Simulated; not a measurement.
LiAg, space group Pm-3m: an equation of state with a fit, run with the program's Python interface.

Script `liag.py`:
```python
"""Energy against volume for LiAg, with a fit."""

import warnings

import dft as az
import numpy as np

vectors0 = np.array([
    [3.168, 0.0, 0.0],
    [0.0, 3.168, 0.0],
    [0.0, 0.0, 3.168],
])
sites = [
    ("Li", (0.0, 0.0, 0.0)),
    ("Ag", (0.5, 0.5, 0.5)),
]


def build(cell):
    crystal = az.Crystal(lattice=az.Lattice.of(cell))
    for symbol, position in sites:
        crystal = crystal.atom(symbol, position)
    return crystal

warnings.simplefilter("ignore", az.DeckWarning)

# scale the volume, keep shape and fractions
volumes, energies, pressures = [], [], []
for scale in np.linspace(0.92, 1.08, 7):
    cell = vectors0 * scale ** (1 / 3)
    model = (
        build(cell).calculation()
        .functional(az.Functional.PBESOL)
        .basis(450)
        .occupations("Gaussian", width=0.05)
        .kpoints(7, 7, 7)
        .stress()
    )
    summary = model.run(threads=1, backend="cpu").report
    volumes.append(abs(np.linalg.det(cell)) / len(sites))
    energies.append(summary["free_energy_ev"] / len(sites))
    pressures.append(np.trace(summary["stress_gpa"]) / 3)
    print(f"V = {volumes[-1]:8.4f} A^3/atom  F = {energies[-1]:.5f} eV/atom  P = {pressures[-1]:8.3f} GPa")

# third-order Birch-Murnaghan: a cubic in V^(-2/3)
x = np.array(volumes) ** (-2 / 3)
poly = np.polynomial.Polynomial.fit(x, energies, 3).convert()
roots = poly.deriv().roots()
x0 = min((r.real for r in roots if abs(r.imag) < 1e-9 and poly.deriv(2)(r.real) > 0), key=lambda r: abs(r - x.mean()))
v0 = x0 ** -1.5
b0 = 4 / 9 * poly.deriv(2)(x0) * v0 ** (-7 / 3) * 160.21766
b1 = 4 + 2 / 3 * x0 * poly.deriv(3)(x0) / poly.deriv(2)(x0)
print(f"V0 = {v0:.4f} A^3/atom, B0 = {b0:.1f} GPa, dB/dP = {b1:.2f}")
```

From its runs, with one value withheld:

| V (Å³/atom) | F less the lowest row shown (meV/atom) |
| --- | --- |
| 14.626 | 2.11 |
| 15.050 | 0.00 |
| 15.473 | 1.63 |
| 15.897 | 6.43 |
| 16.321 | 13.93 |
| 16.745 | ? |
| 17.169 | 35.43 |

What is the missing energy at 16.745 Å³ an atom?

A third-order Birch-Murnaghan fit, E = E0 + (9 V0 B0 / 16) [(t - 1)³ B' + (t - 1)² (6 - 4t)] with t = (V0/V)^(2/3), through the 6 rows shown gives V0 = 15.065 Å³, B0 = 49.8 GPa, B' = 4.83 and E0 = 0.00 meV. At V = 16.745 Å³, t = 0.93195, and the fit interpolates to 23.72 meV. The run gave 23.72 meV, a miss of 0.00 meV.

Reading the output:
- The mesh is modest for a metal, so energies can be off by several to tens of meV an atom and pressures by half a GPa or more; differences at equal mesh fare better.
- Pressure is positive in compression.
- The structure is a deposited one; some such entries were measured under pressure or heat, so a shift against it needn't be the functional's error alone.
- Cost: about 5 core-seconds.
